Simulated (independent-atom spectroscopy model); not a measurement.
# Bi₂O₃: neutron scattering length density

Material: Bi₂O₃, density 9.176 g/cm³ (from a cell in the Crystallography Open Database). Computed from tabulated neutron scattering lengths and cross sections; absorption goes as the wavelength, and magnetic scattering is left out.

Wavelength 1.798 Å.

```
Scattering length density                                : 4.09 × 10⁻⁶ Å⁻²
Critical q                                               : 0.0143 Å⁻¹
Absorption coefficient                                   : 0.000808 cm⁻¹
Incoherent coefficient                                   : 0.000199 cm⁻¹
N × coherent cross section (no crystal structure)        : 0.368 cm⁻¹
1/e length, absorption and incoherent                    : 9920 mm
X-ray scattering length density at Cu Kα (rₑNΣf₁, Henke) : 61.1 × 10⁻⁶ Å⁻²
```
